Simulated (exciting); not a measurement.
# Ge (Cmmm) in exciting: equation of state

Aim: energy against volume of Ge in PBEsol, for its equilibrium volume and stiffness.

Everything below comes from runs of exciting sodium. Logs are shortened: lines on timing, memory, paths and dates and some standing lists are left out, and cuts for length are marked.

### Step 1. The structure

It takes space group Cmmm (No. 65, orthorhombic). The conventional cell has a = 2.794 Å, b = 5.201 Å, c = 2.698 Å, α = 90.00°, β = 90.00°, γ = 90.00°. Around Ge (site symmetry mmm) lie 8 Ge at 2.70 to 2.95 Å.

This isn't the form of Ge at room conditions, which is diamond.

### Step 2. Equation of state, PBEsol, 18.43 Å³/atom (volume scaled by 0.94)

Contents of input.xml:

```xml
<input>
  <title>Ge</title>
  <structure speciespath="./" tshift="false">
    <crystal scale="1">
      <basevect>2.586331618220 -4.813943791633 0.000000000000</basevect>
      <basevect>2.586331618220 4.813943791633 0.000000000000</basevect>
      <basevect>0.000000000000 0.000000000000 4.994828861186</basevect>
    </crystal>
    <species speciesfile="Ge.xml" rmt="2">
      <atom coord="0.500000000000 0.500000000000 0.000000000000"/>
    </species>
  </structure>
  <groundstate do="fromscratch" ngridk="11 11 10" rgkmax="9" gmaxvr="14" lmaxapw="10" lmaxmat="10" lmaxvr="8" xctype="GGA_PBE_SOL" stype="Fermi Dirac" swidth="0.00183747" nempty="8" ValenceRelativity="iora*" epsengy="1e-05" epspot="1e-05" maxscl="60" outputlevel="normal"/>
</input>
```

Potentials or basis: all-electron LAPW+lo, shipped species files, valence relativity iora*.

Started as:

```console
OMP_NUM_THREADS=1 exciting_smp
```

INFO.OUT:

```text
================================================================================
EXCITING SODIUM started
[... 10 lines left out ...]

 Lattice vectors (cartesian) :
      2.5863316182     -4.8139437916      0.0000000000
      2.5863316182      4.8139437916      0.0000000000
      0.0000000000      0.0000000000      4.9948288612

 Reciprocal lattice vectors (cartesian) :
      1.2146905801     -0.6526026870      0.0000000000
      1.2146905801      0.6526026870     -0.0000000000
     -0.0000000000      0.0000000000      1.2579380559

 Unit cell volume                           :     124.3757843038
 Brillouin zone volume                      :       1.9943609991

 Species :    1 (Ge)
     parameters loaded from                 :    Ge.xml
     name                                   :    germanium
     nuclear charge                         :     -32.00000000
     electronic charge                      :      32.00000000
     atomic mass                            :  132359.93290000
     muffin-tin radius                      :       2.00000000
     # of radial points in muffin-tin       :     350

     atomic positions (lattice) :
       1 :   0.50000000  0.50000000  0.00000000

 Total number of atoms per unit cell        :       1

 Spin treatment                             :    spin-unpolarised

 Number of Bravais lattice symmetries       :       8
 Number of crystal symmetries               :       8

 k-point grid                               :      11   11   10
 Total number of k-points                   :     216
 k-point set is reduced with crystal symmetries

 R^MT_min * |G+k|_max (rgkmax)              :       9.00000000
 Species with R^MT_min                      :       1 (Ge)
 Maximum |G+k| for APW functions            :       4.50000000
 Maximum |G| for potential and density      :      14.00000000

 G-vector grid sizes                        :      25    25    24
 Total number of G-vectors                  :    5777

 Maximum angular momentum used for
     APW functions                          :      10
     computing H and O matrix elements      :      10
     potential and density                  :       8
     inner part of muffin-tin               :       2

 Total nuclear charge                       :     -32.00000000
 Total electronic charge                    :      32.00000000
 Total core charge                          :      18.00000000
 Total valence charge                       :      14.00000000

 Number of empty states                     :       8
 Total number of valence states             :      16

 Maximum Hamiltonian size                   :     213
 Maximum number of plane-waves              :     199
 Total number of local-orbitals             :      14

 Exchange-correlation type                  :      22
[... 23 lines left out ...]
+ SCF iteration number :    1                                                  +
++++++++++++++++++++++++++++++++++++++++++++++++++++++++++++++++++++++++++++++++
 Total energy                               :     -2096.11581088
 _______________________________________________________________
 Fermi energy                               :         0.28674407
 Kinetic energy                             :      2142.59417956
 Coulomb energy                             :     -4160.54099920
 Exchange energy                            :       -76.37879240
 Correlation energy                         :        -1.79019884

 DOS at Fermi energy (states/Ha/cell)       :        11.08058638

 Electron charges :
     core                                   :        18.00000000
     core leakage                           :         0.00324944
     valence                                :        14.00000000
     interstitial                           :         2.52998633
     charge in muffin-tin spheres :
                  atom     1    Ge          :        29.47001367
     total charge in muffin-tins            :        29.47001367
     total charge                           :        32.00000000

++++++++++++++++++++++++++++++++++++++++++++++++++++++++++++++++++++++++++++++++
+ SCF iteration number :    2                                                  +
++++++++++++++++++++++++++++++++++++++++++++++++++++++++++++++++++++++++++++++++
 Total energy                               :     -2096.89524340
 _______________________________________________________________
 Fermi energy                               :         0.28440893
 Kinetic energy                             :      2142.19009698
 Coulomb energy                             :     -4160.89233598
 Exchange energy                            :       -76.40259115
 Correlation energy                         :        -1.79041325

 DOS at Fermi energy (states/Ha/cell)       :        11.18021571

 Electron charges :
     core                                   :        18.00000000
     core leakage                           :         0.00322246
     valence                                :        14.00000000
     interstitial                           :         2.52334556
     charge in muffin-tin spheres :
                  atom     1    Ge          :        29.47665444
     total charge in muffin-tins            :        29.47665444
     total charge                           :        32.00000000

 RMS change in effective potential (target) :  0.271028E-01  ( 0.100000E-04)
 Absolute change in total energy   (target) :  0.779433      ( 0.100000E-04)
 Charge distance                   (target) :  0.796982E-03  ( 0.100000E-04)

++++++++++++++++++++++++++++++++++++++++++++++++++++++++++++++++++++++++++++++++
+ SCF iteration number :    3                                                  +
++++++++++++++++++++++++++++++++++++++++++++++++++++++++++++++++++++++++++++++++
 Total energy                               :     -2097.25259241
 _______________________________________________________________
 Fermi energy                               :         0.28269533
 Kinetic energy                             :      2141.96505172
 Coulomb energy                             :     -4161.01487239
 Exchange energy                            :       -76.41227951
 Correlation energy                         :        -1.79049223

 DOS at Fermi energy (states/Ha/cell)       :        11.26667495

 Electron charges :
     core                                   :        18.00000000
     core leakage                           :         0.00320946
     valence                                :        14.00000000
     interstitial                           :         2.51959066
     charge in muffin-tin spheres :
                  atom     1    Ge          :        29.48040934
     total charge in muffin-tins            :        29.48040934
     total charge                           :        32.00000000
[... 167 lines left out ...]
++++++++++++++++++++++++++++++++++++++++++++++++++++++++++++++++++++++++++++++++
+ SCF iteration number :   10                                                  +
++++++++++++++++++++++++++++++++++++++++++++++++++++++++++++++++++++++++++++++++
 Total energy                               :     -2097.56542835
 _______________________________________________________________
 Fermi energy                               :         0.27864690
 Kinetic energy                             :      2141.63729484
 Coulomb energy                             :     -4160.99587759
 Exchange energy                            :       -76.41635014
 Correlation energy                         :        -1.79049547

 DOS at Fermi energy (states/Ha/cell)       :        11.44262999

 Electron charges :
     core                                   :        18.00000000
     core leakage                           :         0.00319628
     valence                                :        14.00000000
     interstitial                           :         2.51455522
     charge in muffin-tin spheres :
                  atom     1    Ge          :        29.48544478
     total charge in muffin-tins            :        29.48544478
     total charge                           :        32.00000000

 RMS change in effective potential (target) :  0.120649E-08  ( 0.100000E-04)
 Absolute change in total energy   (target) :  0.917715E-06  ( 0.100000E-04)
 Charge distance                   (target) :  0.221849E-08  ( 0.100000E-04)

++++++++++++++++++++++++++++++++++++++++++++++++++++++++++++++++++++++++++++++++
+ SCF iteration number :   11                                                  +
++++++++++++++++++++++++++++++++++++++++++++++++++++++++++++++++++++++++++++++++
 Total energy                               :     -2097.56542832
 _______________________________________________________________
 Fermi energy                               :         0.27864690
 Kinetic energy                             :      2141.63729483
 Coulomb energy                             :     -4160.99587755
 Exchange energy                            :       -76.41635014
 Correlation energy                         :        -1.79049547

 DOS at Fermi energy (states/Ha/cell)       :        11.44263005

 Electron charges :
     core                                   :        18.00000000
     core leakage                           :         0.00319628
     valence                                :        14.00000000
     interstitial                           :         2.51455522
     charge in muffin-tin spheres :
                  atom     1    Ge          :        29.48544478
     total charge in muffin-tins            :        29.48544478
     total charge                           :        32.00000000

 RMS change in effective potential (target) :  0.314514E-09  ( 0.100000E-04)
 Absolute change in total energy   (target) :  0.253863E-07  ( 0.100000E-04)
 Charge distance                   (target) :  0.310599E-09  ( 0.100000E-04)

++++++++++++++++++++++++++++++++++++++++++++++++++++++++++++++++++++++++++++++++
| Convergency criteria checked for the last 2 iterations                       +
| Convergence targets achieved. Performing final SCF iteration                 +
++++++++++++++++++++++++++++++++++++++++++++++++++++++++++++++++++++++++++++++++
 Total energy                               :     -2097.56542840
 _______________________________________________________________
 Fermi energy                               :         0.27864690
 Kinetic energy                             :      2141.63729481
 Coulomb energy                             :     -4160.99587761
 Exchange energy                            :       -76.41635014
 Correlation energy                         :        -1.79049547

 DOS at Fermi energy (states/Ha/cell)       :        11.44263006

 Electron charges :
     core                                   :        18.00000000
     core leakage                           :         0.00319628
     valence                                :        14.00000000
     interstitial                           :         2.51455522
     charge in muffin-tin spheres :
                  atom     1    Ge          :        29.48544478
     total charge in muffin-tins            :        29.48544478
     total charge                           :        32.00000000

++++++++++++++++++++++++++++++++++++++++++++++++++++++++++++++++++++++++++++++++
[... 12 lines left out ...]
| EXCITING SODIUM stopped                                                      =
================================================================================
```

Wall time 74 s (1 thread of AMD EPYC 7R43 (Zen 3), shared host); peak memory 0.1 GiB.

What came out:

```yaml
Free_energy: -57077.6667 eV
Band_gap_on_the_k_mesh: none (metal or under the smearing width)
All_electrons_inside_the_program's_atomic_spheres: Ge 29.49 (radii Ge 2.0 bohr)
```

Caveat: the log's total energy holds no entropy term; the free energy is that total less TS from the occupations.

### Step 3. Equation of state, PBEsol, 18.82 Å³/atom (volume scaled by 0.96)

input.xml, as its differences from that of step 2:

```diff
@@ -4,5 +4,5 @@
     <crystal scale="1">
-      <basevect>2.586331618220 -4.813943791633 0.000000000000</basevect>
-      <basevect>2.586331618220 4.813943791633 0.000000000000</basevect>
-      <basevect>0.000000000000 0.000000000000 4.994828861186</basevect>
+      <basevect>2.604545821329 -4.847845921260 0.000000000000</basevect>
+      <basevect>2.604545821329 4.847845921260 0.000000000000</basevect>
+      <basevect>0.000000000000 0.000000000000 5.030004871256</basevect>
     </crystal>
```

Potentials or basis: all-electron LAPW+lo, shipped species files, valence relativity iora*.

Started as:

```console
OMP_NUM_THREADS=1 exciting_smp
```

Run time: 80 s. Hardware: 1 thread of AMD EPYC 7R43 (Zen 3), shared host; peak memory 0.1 GiB.

The run converged. Its results:

```
Free energy                                       : -57077.6650 eV
Band gap on the k mesh                            : none (metal or under the smearing width)
All electrons inside the program's atomic spheres : Ge 29.48 (radii Ge 2.0 bohr)
```

Caveat: the log's total energy holds no entropy term; the free energy is that total less TS from the occupations.

### Step 4. Equation of state, PBEsol, 19.21 Å³/atom (volume scaled by 0.98)

input.xml, as its differences from that of step 3:

```diff
@@ -4,5 +4,5 @@
     <crystal scale="1">
-      <basevect>2.604545821329 -4.847845921260 0.000000000000</basevect>
-      <basevect>2.604545821329 4.847845921260 0.000000000000</basevect>
-      <basevect>0.000000000000 0.000000000000 5.030004871256</basevect>
+      <basevect>2.622508773822 -4.881280397907 0.000000000000</basevect>
+      <basevect>2.622508773822 4.881280397907 0.000000000000</basevect>
+      <basevect>0.000000000000 0.000000000000 5.064695656350</basevect>
     </crystal>
```

Started as:

```console
OMP_NUM_THREADS=1 exciting_smp
```

Run time: 81 s. Hardware: 1 thread of AMD EPYC 7R43 (Zen 3), shared host; peak memory 0.1 GiB.

Results (log left out):

* Free energy: -57077.6598 eV
* Band gap on the k mesh: none (metal or under the smearing width)
* All electrons inside the program's atomic spheres: Ge 29.47 (radii Ge 2.0 bohr)

Caveat: the log's total energy holds no entropy term; the free energy is that total less TS from the occupations.

### Step 5. Equation of state, PBEsol, 19.61 Å³/atom

input.xml, as its differences from that of step 4:

```diff
@@ -4,5 +4,5 @@
     <crystal scale="1">
-      <basevect>2.622508773822 -4.881280397907 0.000000000000</basevect>
-      <basevect>2.622508773822 4.881280397907 0.000000000000</basevect>
-      <basevect>0.000000000000 0.000000000000 5.064695656350</basevect>
+      <basevect>2.640228965295 -4.914263022707 0.000000000000</basevect>
+      <basevect>2.640228965295 4.914263022707 0.000000000000</basevect>
+      <basevect>0.000000000000 0.000000000000 5.098917610975</basevect>
     </crystal>
```

Started as:

```console
OMP_NUM_THREADS=1 exciting_smp
```

Run time: 90 s. Hardware: 1 thread of AMD EPYC 7R43 (Zen 3), shared host; peak memory 0.1 GiB.

The run converged. Its results:

```yaml
Free_energy: -57077.6513 eV
Band_gap_on_the_k_mesh: none (metal or under the smearing width)
All_electrons_inside_the_program's_atomic_spheres: Ge 29.46 (radii Ge 2.0 bohr)
```

Caveat: the log's total energy holds no entropy term; the free energy is that total less TS from the occupations.

### Step 6. Equation of state, PBEsol, 20.00 Å³/atom (volume scaled by 1.02)

input.xml, as its differences from that of step 5:

```diff
@@ -4,5 +4,5 @@
     <crystal scale="1">
-      <basevect>2.640228965295 -4.914263022707 0.000000000000</basevect>
-      <basevect>2.640228965295 4.914263022707 0.000000000000</basevect>
-      <basevect>0.000000000000 0.000000000000 5.098917610975</basevect>
+      <basevect>2.657714434830 -4.946808759457 0.000000000000</basevect>
+      <basevect>2.657714434830 4.946808759457 0.000000000000</basevect>
+      <basevect>0.000000000000 0.000000000000 5.132686261310</basevect>
     </crystal>
```

Potentials or basis: all-electron LAPW+lo, shipped species files, valence relativity iora*.

Started as:

```console
OMP_NUM_THREADS=1 exciting_smp
```

Wall time 97 s (1 thread of AMD EPYC 7R43 (Zen 3), shared host); peak memory 0.1 GiB.

The run converged. Its results:

```
Free energy                                       : -57077.6401 eV
Band gap on the k mesh                            : none (metal or under the smearing width)
All electrons inside the program's atomic spheres : Ge 29.45 (radii Ge 2.0 bohr)
```

Caveat: the log's total energy holds no entropy term; the free energy is that total less TS from the occupations.

### Step 7. Equation of state, PBEsol, 20.39 Å³/atom (volume scaled by 1.04)

input.xml, as its differences from that of step 6:

```diff
@@ -4,5 +4,5 @@
     <crystal scale="1">
-      <basevect>2.657714434830 -4.946808759457 0.000000000000</basevect>
-      <basevect>2.657714434830 4.946808759457 0.000000000000</basevect>
-      <basevect>0.000000000000 0.000000000000 5.132686261310</basevect>
+      <basevect>2.674972804450 -4.978931794330 0.000000000000</basevect>
+      <basevect>2.674972804450 4.978931794330 0.000000000000</basevect>
+      <basevect>0.000000000000 0.000000000000 5.166016326809</basevect>
     </crystal>
```

Started as:

```console
OMP_NUM_THREADS=1 exciting_smp
```

It took 97 s on 1 thread of AMD EPYC 7R43 (Zen 3), shared host; peak memory 0.1 GiB.

The run converged. Its results:

* Free energy: -57077.6263 eV
* Band gap on the k mesh: none (metal or under the smearing width)
* All electrons inside the program's atomic spheres: Ge 29.45 (radii Ge 2.0 bohr)

Caveat: the log's total energy holds no entropy term; the free energy is that total less TS from the occupations.

### Step 8. Equation of state, PBEsol, 20.78 Å³/atom (volume scaled by 1.06)

input.xml, as its differences from that of step 7:

```diff
@@ -4,5 +4,5 @@
     <crystal scale="1">
-      <basevect>2.674972804450 -4.978931794330 0.000000000000</basevect>
-      <basevect>2.674972804450 4.978931794330 0.000000000000</basevect>
-      <basevect>0.000000000000 0.000000000000 5.166016326809</basevect>
+      <basevect>2.692011307080 -5.010645590681 0.000000000000</basevect>
+      <basevect>2.692011307080 5.010645590681 0.000000000000</basevect>
+      <basevect>0.000000000000 0.000000000000 5.198921776706</basevect>
     </crystal>
```

Started as:

```console
OMP_NUM_THREADS=1 exciting_smp
```

Run time: 2.2 min. Hardware: 1 thread of AMD EPYC 7R43 (Zen 3), shared host; peak memory 0.1 GiB.

It converged, with:

- Free energy: -57077.6103 eV
- Band gap on the k mesh: none (metal or under the smearing width)
- All electrons inside the program's atomic spheres: Ge 29.44 (radii Ge 2.0 bohr)

Caveat: the log's total energy holds no entropy term; the free energy is that total less TS from the occupations.

### Step 9. Equation of state, PBEsol

Potentials or basis: all-electron LAPW+lo, shipped species files, valence relativity iora*.

This step only gathers the single runs of the series.

Results:

- Equilibrium volume: 18.45 Å³/atom (rough: see the caveat)
- Bulk modulus at fixed shape and positions: 76 GPa (rough)

Energy against volume, from the lowest point:
```csv
volume (Å³/atom),energy (meV/atom)
18.431,0.00
18.823,1.69
19.215,6.95
19.607,15.40
19.999,26.59
20.391,40.41
20.783,56.37
```

Caveat: the minimum lies near or beyond the end of the volumes run; the cell was scaled at fixed shape and fractional positions, which overstates the stiffness of a crystal with free parameters, most of all of layers and chains.
